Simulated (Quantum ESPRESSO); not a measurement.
Crystal: AlP.

```xyz
2
Lattice="0.0000 2.7255 2.7255 2.7255 0.0000 2.7255 2.7255 2.7255 0.0000" Properties=species:S:1:pos:R:3 pbc="T T T"
P     4.0882    4.0882    4.0882
Al    0.0000    0.0000    0.0000
```

Base run:

| Property | Result |
| --- | --- |
| Program | Quantum ESPRESSO 7.5 |
| Functional | AM05 |
| Potentials or basis | GBRV 1.5 PBE |
| Cutoff | 612 eV |
| Density cutoff | 4898 eV |
| k mesh | 8 × 8 × 8, shifted |
| Occupations | fermi-dirac, width 0.05 eV |
| Spin | no spin polarisation |

Its results: pressure 1.2 GPa; electronic dielectric tensor (diagonal) 8.29.

Problem. After a change of settings the same cell gave: pressure 5.4 GPa; electronic dielectric tensor (diagonal) 7.79. Which change was it?
A. functional from AM05 to WC
B. functional from AM05 to PBE
C. functional from AM05 to PBEsol; potentials or basis from GBRV 1.5 PBE to GBRV 1.5 PBEsol
D. functional from AM05 to BLYP

Solution. D.

BLYP binds less tightly than AM05, so the same cell stands under more pressure.

Caveats: the potentials were made for another functional, which shifts forces and pressure; the cell is more than 3 GPa from zero pressure, which shifts response properties (some runs).

Cost: 6 timed runs behind this (inputs of 2 atoms) took 49 to 70 s of wall time each (median 68 s), on one thread of Intel Xeon 6975P-C (Granite Rapids). The hosts were shared, so the times are rough.
